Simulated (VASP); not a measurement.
# SbAs (R-3m) in VASP: a series of runs

One crystal, SbAs, is run at these levels: TB-mBJ, PBEsol, HSEsol+D3(BJ); tasks: optical spectrum, phonons, hyperfine couplings.

All numbers are computed with VASP 6.6.1; they aren't measurements. Logs are shortened: lines on timing, memory, paths and dates and some standing lists are left out, and cuts for length are marked.

### 1 The crystal as given

It takes space group R-3m (No. 166, trigonal). Conventional cell: a = 4.025 Å, b = 4.025 Å, c = 10.837 Å, α = 90.00°, β = 90.00°, γ = 120.00°. Around Sb (site symmetry -3m) lie 6 As at 2.94 Å. As (site symmetry -3m) is surrounded by 6 Sb at 2.94 Å.

Measurements of this composition are mostly on another form, of space group No. 160.

### 2 Optical spectrum, TB-mBJ, spin-orbit coupling, no magnetisation

Contents of POSCAR:

```
SbAs
1.0
    2.0127500000      1.1620617543      3.6123333333
   -2.0127500000      1.1620617543      3.6123333333
    0.0000000000     -2.3241235086      3.6123333333
Sb As
1 1
Direct
    0.5000000000      0.5000000000      0.5000000000
    0.0000000000      0.0000000000      0.0000000000
```

Contents of INCAR.step1:

```
SYSTEM = SbAs
PREC = Accurate
ENCUT = 520
EDIFF = 1E-5
ISMEAR = -1
SIGMA = 0.1
LREAL = .FALSE.
LASPH = .TRUE.
NELM = 80
ALGO = Normal
ISIF = 2
LWAVE = .TRUE.
LCHARG = .FALSE.
LNONCOLLINEAR = .TRUE.
MAGMOM = 0 0 0 0 0 0
LORBIT = 11
LSORBIT = .TRUE.
GGA_COMPAT = .FALSE.
NBANDS = 58
GGA = PE
```

Contents of INCAR.step2:

```
SYSTEM = SbAs
PREC = Accurate
ENCUT = 520
EDIFF = 1E-6
ISMEAR = -1
SIGMA = 0.1
LREAL = .FALSE.
LASPH = .TRUE.
NELM = 80
ALGO = Normal
ISIF = 2
LWAVE = .FALSE.
LCHARG = .FALSE.
LNONCOLLINEAR = .TRUE.
MAGMOM = 0 0 0 0 0 0
LORBIT = 11
LSORBIT = .TRUE.
GGA_COMPAT = .FALSE.
METAGGA = MBJ
LOPTICS = .TRUE.
NBANDS = 58
NEDOS = 1000
CSHIFT = 0.05
ISTART = 1
```

Contents of KPOINTS:

```
regular mesh
0
G
  6 6 6
  0 0 0
```

Potentials or basis: VASP PAW PBE potentials, release 64 (Sb, As).

Run with:

```
$ cat potpaw_PBE.64/Sb/POTCAR potpaw_PBE.64/As/POTCAR > POTCAR
$ cp INCAR.step1 INCAR
$ mpirun -np 1 vasp_ncl > vasp.out
$ cp INCAR.step2 INCAR
$ mpirun -np 1 vasp_ncl > vasp.out
```

OUTCAR:

```text
SYSTEM = SbAs
   PREC = Accurate
   ENCUT = 520
   EDIFF = 1E-6
   ISMEAR = -1
   LREAL = .FALSE.
   LASPH = .TRUE.
   NELM = 80
   ISIF = 2
   LNONCOLLINEAR = .TRUE.
   LORBIT = 11
   LSORBIT = .TRUE.
   METAGGA = MBJ
   ISTART = 1

 ion  position               nearest neighbor table
   1  0.500  0.500  0.500-   2 2.94   2 2.94   2 2.94   2 2.94   2 2.94   2 2.94
   2  0.000  0.000  0.000-   1 2.94   1 2.94   1 2.94   1 2.94   1 2.94   1 2.94

  LATTYP: Found a trigonal (rhomboedric) cell.
 ALAT       =     4.2954047765
 COS(alpha) =     0.5608615397

  Lattice vectors:

 A1 = (   2.0127500000,   1.1620617543,   3.6123333333)
 A2 = (  -2.0127500000,   1.1620617543,   3.6123333333)
 A3 = (   0.0000000000,  -2.3241235086,   3.6123333333)

Analysis of symmetry for initial positions (statically):
=====================================================================
 Subroutine PRICEL returns:
 Original cell was already a primitive cell.

 Routine SETGRP: Setting up the symmetry group for a
 trigonal (rhombohedral) supercell.

 Subroutine GETGRP returns: Found 12 space group operations
 (whereof 12 operations were pure point group operations)
 out of a pool of 12 trial point group operations.

The static configuration has the point symmetry D_3d.

Analysis of symmetry for dynamics (positions and initial velocities):
=====================================================================
 Subroutine PRICEL returns:
 Original cell was already a primitive cell.

 Routine SETGRP: Setting up the symmetry group for a
 trigonal (rhombohedral) supercell.

 Subroutine GETGRP returns: Found 12 space group operations
 (whereof 12 operations were pure point group operations)
 out of a pool of 12 trial point group operations.

The dynamic configuration has the point symmetry D_3d.

Analysis of structural, dynamic, and magnetic symmetry:
=====================================================================
 Subroutine PRICEL returns:
 Original cell was already a primitive cell.

 Routine SETGRP: Setting up the symmetry group for a
 trigonal (rhombohedral) supercell.

 Subroutine GETGRP returns: Found 12 space group operations
 (whereof 12 operations were pure point group operations)
 out of a pool of 12 trial point group operations.

The overall configuration has the point symmetry D_3d.

 Subroutine INISYM returns: Found 12 space group operations
 (whereof 12 operations are pure point group operations),
 and found     1 'primitive' translations

----------------------------------------------------------------------------------------

                                     Primitive cell

  volume of cell :      50.6942

  direct lattice vectors                    reciprocal lattice vectors
     2.012750000  1.162061754  3.612333333     0.248416346  0.143423244  0.092276460
    -2.012750000  1.162061754  3.612333333    -0.248416346  0.143423244  0.092276460
     0.000000000 -2.324123509  3.612333333     0.000000000 -0.286846488  0.092276460

  length of vectors
     4.295404777  4.295404777  4.295404777     0.301323502  0.301323502  0.301323502

  position of ions in fractional coordinates (direct lattice)
     0.500000000  0.500000000  0.500000000
     0.000000000  0.000000000  0.000000000

[... 760 lines left out ...]
      0.00000      0.00000      0.00000        -0.000000     -0.000000     -0.000000
 -----------------------------------------------------------------------------------
    total drift:                               -0.000000     -0.000000     -0.000000

  FREE ENERGIE OF THE ION-ELECTRON SYSTEM (eV)
  ---------------------------------------------------
  free  energy   TOTEN  =       424.5340339701 eV

  energy  without entropy=      424.5699285169  energy(sigma->0) =      424.55198124

 electrical conductivity sigma (Mega S m-1) (frequency dependency in vasprun.xml)
  --------------------------------------------------------------------------------------
       0.067       0.000       0.000
       0.000       0.067       0.000
       0.000       0.000       0.111

  frequency dependent IMAGINARY DIELECTRIC FUNCTION (independent particle, no local field effects) density-density
     E(ev)      X         Y         Z        XY        YZ        ZX
  --------------------------------------------------------------------------------------------------------------
     0.00000    -0.05540    -0.05540    -0.04196     0.00000     0.00000     0.00000
     0.50018   673.23382   673.23382   823.83252     0.00000     0.00000     0.00000
     1.00037   109.35694   109.35694   110.58481    -0.00000     0.00000     0.00000
     1.50055    25.57882    25.57882    18.16980    -0.00000     0.00000     0.00000
     2.00074     4.86288     4.86288     6.49634    -0.00000    -0.00000     0.00000
     2.50092     1.40502     1.40502     1.16227     0.00000     0.00000     0.00000
[... 92 lines left out ...]
    49.01813     0.00000     0.00000     0.00000     0.00000     0.00000     0.00000
    49.51831     0.00000     0.00000     0.00000     0.00000     0.00000     0.00000

  frequency dependent      REAL DIELECTRIC FUNCTION (independent particle, no local field effects) density-density
     E(ev)        X           Y           Z          XY          YZ          ZX
  --------------------------------------------------------------------------------------------------------------
     0.00000   507.82544   507.82544   681.48261     0.00000    -0.00000    -0.00000
     0.50018   115.98717   115.98717    49.73250    -0.00000     0.00000    -0.00000
     1.00037  -136.75913  -136.75913  -167.28986    -0.00000    -0.00000    -0.00000
     1.50055   -71.76904   -71.76904   -76.87816     0.00000    -0.00000    -0.00000
     2.00074   -41.24177   -41.24177   -42.22957    -0.00000    -0.00000     0.00000
     2.50092   -21.48935   -21.48935   -24.03168    -0.00000    -0.00000    -0.00000
[... 92 lines left out ...]
    49.01813     0.88617     0.88617     0.89223    -0.00000    -0.00000    -0.00000
    49.51831     0.88853     0.88853     0.89446    -0.00000    -0.00000    -0.00000

  frequency dependent IMAGINARY DIELECTRIC FUNCTION (independent particle, no local field effects) current-current
     E(ev)      X         Y         Z        XY        YZ        ZX
  --------------------------------------------------------------------------------------------------------------
     0.00000  2579.18521  2579.18521  3800.27806    -0.00000     0.00000     0.00000
     0.50018   653.39180   653.39180   729.21395    -0.00000     0.00000     0.00000
     1.00037    88.55581    88.55581    87.45759     0.00000    -0.00000     0.00000
     1.50055    23.26011    23.26011    16.80158     0.00000     0.00000     0.00000
     2.00074     4.06590     4.06590     6.04764    -0.00000    -0.00000     0.00000
     2.50092     1.47753     1.47753     1.21496    -0.00000     0.00000     0.00000
[... 92 lines left out ...]
    49.01813     0.00002     0.00002     0.00001    -0.00000     0.00000     0.00000
    49.51831     0.00002     0.00002     0.00001    -0.00000     0.00000     0.00000

  frequency dependent      REAL DIELECTRIC FUNCTION (independent particle, no local field effects) current-current
     E(ev)        X           Y           Z          XY          YZ          ZX
  --------------------------------------------------------------------------------------------------------------
     0.00000   247.36394   247.36394   213.36950     0.00000    -0.00000     0.00000
     0.50018  -243.20513  -243.20513  -376.28975    -0.00000    -0.00000     0.00000
     1.00037  -152.49513  -152.49513  -181.91270     0.00000    -0.00000     0.00000
     1.50055   -75.48527   -75.48527   -79.63381     0.00000    -0.00000     0.00000
     2.00074   -42.89941   -42.89941   -44.38921     0.00000    -0.00000    -0.00000
     2.50092   -22.77741   -22.77741   -25.37827     0.00000    -0.00000    -0.00000
[... 92 lines left out ...]
    49.01813     0.88174     0.88174     0.88750     0.00000    -0.00000    -0.00000
    49.51831     0.88419     0.88419     0.88982     0.00000    -0.00000    -0.00000

 Spin-Orbit-Coupling matrix elements

 Ion:    1  E_soc:     -0.1329670
 l=   1
     0.0000000    -0.0216177    -0.0224304
    -0.0216177     0.0000000    -0.0216177
    -0.0224304    -0.0216177     0.0000000
 l=   2
     0.0000000    -0.0000624     0.0000000    -0.0000624    -0.0001858
    -0.0000624     0.0000000    -0.0001542    -0.0000736    -0.0000624
     0.0000000    -0.0001542     0.0000000    -0.0001542     0.0000000
    -0.0000624    -0.0000736    -0.0001542     0.0000000    -0.0000624
    -0.0001858    -0.0000624     0.0000000    -0.0000624     0.0000000
 l=   3
     0.0000000     0.0000000     0.0000000     0.0000000     0.0000000     0.0000000     0.0000000
     0.0000000     0.0000000     0.0000000     0.0000000     0.0000000     0.0000000     0.0000000
     0.0000000     0.0000000     0.0000000     0.0000000     0.0000000     0.0000000     0.0000000
     0.0000000     0.0000000     0.0000000     0.0000000     0.0000000     0.0000000     0.0000000
     0.0000000     0.0000000     0.0000000     0.0000000     0.0000000     0.0000000     0.0000000
     0.0000000     0.0000000     0.0000000     0.0000000     0.0000000     0.0000000     0.0000000
     0.0000000     0.0000000     0.0000000     0.0000000     0.0000000     0.0000000     0.0000000

 Ion:    2  E_soc:     -0.0235895
 l=   1
     0.0000000    -0.0039364    -0.0039680
    -0.0039364     0.0000000    -0.0039364
    -0.0039680    -0.0039364     0.0000000
 l=   2
     0.0000000     0.0000043     0.0000000     0.0000043     0.0000115
     0.0000043     0.0000000     0.0000074     0.0000025     0.0000043
     0.0000000     0.0000074     0.0000000     0.0000074     0.0000000
     0.0000043     0.0000025     0.0000074     0.0000000     0.0000043
     0.0000115     0.0000043     0.0000000     0.0000043     0.0000000
 l=   3
     0.0000000     0.0000000     0.0000000     0.0000000     0.0000000     0.0000000     0.0000000
     0.0000000     0.0000000     0.0000000     0.0000000     0.0000000     0.0000000     0.0000000
     0.0000000     0.0000000     0.0000000     0.0000000     0.0000000     0.0000000     0.0000000
     0.0000000     0.0000000     0.0000000     0.0000000     0.0000000     0.0000000     0.0000000
     0.0000000     0.0000000     0.0000000     0.0000000     0.0000000     0.0000000     0.0000000
     0.0000000     0.0000000     0.0000000     0.0000000     0.0000000     0.0000000     0.0000000
     0.0000000     0.0000000     0.0000000     0.0000000     0.0000000     0.0000000     0.0000000

 total charge

# of ion       s       p       d       tot
------------------------------------------
    1        1.205   1.024   0.053   2.282
    2        1.328   1.381   0.035   2.744
--------------------------------------------------
tot          2.533   2.405   0.088   5.026

 magnetization (x)

# of ion       s       p       d       tot
------------------------------------------
    1        0.000   0.000  -0.000  -0.000
    2       -0.000   0.000   0.000   0.000
--------------------------------------------------
tot         -0.000   0.000  -0.000   0.000

 magnetization (y)

# of ion       s       p       d       tot
------------------------------------------
    1        0.000   0.000   0.000   0.000
    2        0.000   0.000   0.000   0.000
--------------------------------------------------
tot          0.000   0.000   0.000   0.000

 magnetization (z)

# of ion       s       p       d       tot
------------------------------------------
    1        0.000   0.000   0.000   0.000
    2        0.000   0.000   0.000   0.000
--------------------------------------------------
tot          0.000   0.000   0.000   0.000
```

Run time: 10 min. Hardware: 1 thread of Intel Xeon Platinum 8488C (Sapphire Rapids), shared host; peak memory 0.44 GiB.

What came out:

* Valence electrons inside the program's atomic spheres: Sb 2.28; As 2.74

Dielectric function (mean over the directions given):
| energy (eV) | real part | imaginary part |
| --- | --- | --- |
| 0.50 | 93.90 | 723.43 |
| 1.80 | -52.06 | 11.97 |
| 2.80 | -16.91 | 1.70 |
| 3.80 | -7.10 | 0.84 |
| 4.80 | -2.44 | 0.95 |
| 5.80 | 2.41 | 3.96 |
| 6.80 | -0.94 | 6.54 |
| 7.80 | -3.79 | 3.64 |
| 8.80 | -1.96 | 2.43 |
| 9.80 | -2.09 | 1.56 |
| 10.80 | -1.38 | 0.60 |
| 11.80 | -1.00 | 0.80 |
| 12.80 | -0.79 | 0.43 |
| 13.81 | -0.41 | 0.45 |
| 14.81 | -0.29 | 0.27 |
| 15.81 | -0.15 | 0.27 |
| 16.81 | -0.07 | 0.25 |
| 17.81 | 0.00 | 0.08 |
| 18.81 | 0.13 | 0.07 |
| 19.91 | 0.27 | 0.06 |

Caveat: spectra need much finer meshes, so this one isn't converged; independent-particle spectra lack excitons.

(Continued in part 2 of 2.)
